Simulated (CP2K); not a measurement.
Runs of CP2K 2026.2 on BiTeBr. Symmetry: P3m1, No. 156, trigonal system. The conventional cell has a = 4.310 Å, b = 4.310 Å, c = 6.808 Å, α = 90.00°, β = 90.00°, γ = 120.00°. Bi (site symmetry 3m) is surrounded by 3 Te at 3.03 Å and 3 Br at 3.11 Å. Around Te (site symmetry 3m) lie 3 Bi at 3.03 Å. Br (site symmetry 3m) is surrounded by 3 Bi at 3.11 Å. The cell is a database's computed one.

```tsv
level	potentials or basis	smearing	EPS_DEFAULT	NGRIDS	points a segment of the path (NPOINTS)	bands added on the path	CUTOFF of the grids	gap on the mesh (eV)	pressure (GPa)	largest force (eV/Å)
LDA	GTH_POTENTIALS Bi GTH-PADE-q5, Te GTH-PADE-q6, Br GTH-PADE-q7; TZVP-MOLOPT-PBE-GTH basis	fermi-dirac 0.05 eV	1.0E-9	4	10	6	450 Ry	1.16	-2.0	0.10
TB-mBJ	POTENTIAL_UZH Bi GTH-PBE-q5, Te GTH-PBE-q6, Br GTH-PBE-q7; TZVP-MOLOPT-PBE-GTH basis	fermi-dirac 0.05 eV	1.0E-10	4	10	2	675 Ry	1.55	-	-
PBE	POTENTIAL_UZH Bi GTH-PBE-q5, Te GTH-PBE-q6, Br GTH-PBE-q7; TZVP-MOLOPT-PBE-GTH basis	fermi-dirac 0.0259 eV	1.0E-9	4	8	4	450 Ry	1.28	(a)	0.31
r2SCAN	POTENTIAL_UZH Bi GTH-SCAN-q5, Te GTH-SCAN-q6, Br GTH-SCAN-q7; TZVP-MOLOPT-SCAN-GTH basis	fermi-dirac 0.05 eV	1.0E-9	4	6	2	675 Ry	1.50	(b)	0.08
PBEsol	POTENTIAL_UZH Bi GTH-PBE-q5, Te GTH-PBE-q6, Br GTH-PBE-q7; TZVP-MOLOPT-PBE-GTH basis	fermi-dirac 0.0259 eV	1.0E-9	5	8	6	450 Ry	1.21	0.3	0.35
```

Alike in all rows: task band structure; no spin polarisation; cell as given; k mesh 7 × 7 × 4.

Q: Fill in the values left out.

A: (a) 1.4; (b) -0.5.

Caveats: spin-orbit coupling is left out, which as a rule narrows the gap of such compounds by several tenths of an eV; the basis of atomic orbitals isn't converged, which shifts pressures, moduli and gaps; the potentials were made for another functional, which shifts forces and pressure (some runs); this functional lacks dispersion, which binds the layers, so the pressure and a relaxed spacing across them are unreliable (some runs); this is a model potential without an energy functional, so only levels have meaning (some runs).

A k mesh can miss the band edges, and the runs leave out spin-orbit coupling on Bi, Br, Te.

Wall time of the runs with 3 atoms in the input: LDA band structure, 18 s; PBE band structure, 20 s; PBEsol band structure, 20 s; r2SCAN band structure, 87 s; TB-mBJ band structure, 2.3 min. They ran on one thread of Arm Neoverse V1. Launch command: `OMP_NUM_THREADS=1 cp2k.psmp -i bitebr_bands.inp -o bitebr_bands.out`. Each time covers all that its run computed. The hosts were shared, so the times are rough.
